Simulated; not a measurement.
These are results of an electronic-structure code, DFT PBE, scalar-relativistic, plane waves, PAW, and for the lanthanide a 4f-in-core norm-conserving potential, not measurements. All cells share a 690 eV cutoff and Γ-centred k meshes spaced at most about 0.3 Å⁻¹ (about 0.25 or finer for metals, 2π included). No spin polarisation.

Temperature and zero-point effects are left out.

Problem. Order these relaxed structures of TbGa2 by energy, lowest first, with the energy over the lowest of them.
A.

```cif
data_structure
_symmetry_space_group_name_H-M 'P6/mmm'
_symmetry_Int_Tables_number 191
_cell_length_a 4.2209
_cell_length_b 4.2209
_cell_length_c 4.0928
_cell_angle_alpha 90.000
_cell_angle_beta 90.000
_cell_angle_gamma 120.000
_cell_volume 63.15
loop_
_atom_site_label
_atom_site_type_symbol
_atom_site_symmetry_multiplicity
_atom_site_Wyckoff_symbol
_atom_site_fract_x
_atom_site_fract_y
_atom_site_fract_z
_atom_site_occupancy
Tb1 Tb 1 a 0.00000 0.00000 0.00000 1
Ga1 Ga 2 d 0.33333 0.66667 0.50000 1
```

B.

```cif
data_structure
_symmetry_space_group_name_H-M 'R-3m:H'
_symmetry_Int_Tables_number 166
_cell_length_a 5.2550
_cell_length_b 5.2550
_cell_length_c 8.5394
_cell_angle_alpha 90.000
_cell_angle_beta 90.000
_cell_angle_gamma 120.000
_cell_volume 204.22
loop_
_atom_site_label
_atom_site_type_symbol
_atom_site_symmetry_multiplicity
_atom_site_Wyckoff_symbol
_atom_site_fract_x
_atom_site_fract_y
_atom_site_fract_z
_atom_site_occupancy
Tb1 Tb 3 b 0.33333 0.66667 0.16667 1
Ga1 Ga 6 c 0.33333 0.66667 0.81505 1
```

C.

```cif
data_structure
_symmetry_space_group_name_H-M 'R-3m:H'
_symmetry_Int_Tables_number 166
_cell_length_a 3.9731
_cell_length_b 3.9731
_cell_length_c 15.8549
_cell_angle_alpha 90.000
_cell_angle_beta 90.000
_cell_angle_gamma 120.000
_cell_volume 216.75
loop_
_atom_site_label
_atom_site_type_symbol
_atom_site_symmetry_multiplicity
_atom_site_Wyckoff_symbol
_atom_site_fract_x
_atom_site_fract_y
_atom_site_fract_z
_atom_site_occupancy
Tb1 Tb 3 a 0.00000 0.00000 0.00000 1
Ga1 Ga 6 c 0.66667 0.33333 0.12784 1
```

Solution. A (0 meV/atom), C (322 meV/atom), B (341 meV/atom). Forms: A AlB2 type, P6/mmm; C R-3m; B R-3m. Counting all near atoms (those within 1.25 times the shortest distance at each site; a plus sign parts nearer from farther groups): A has Tb 12, Ga 3; C has Tb 8, Ga 3+3; B has Tb 8, Ga 1+7. Origin: A, reached from a cell as deposited in COD, among other starts; B and C, invented.

For metals, differences of a few meV/atom aren't resolved. Cells relaxed within their symmetry can be saddle points. Some structure types and database cells were kept out of the candidates from the start, so a known form may be missing.

The lanthanide is trivalent by construction, without f bands, f moments or other valences.
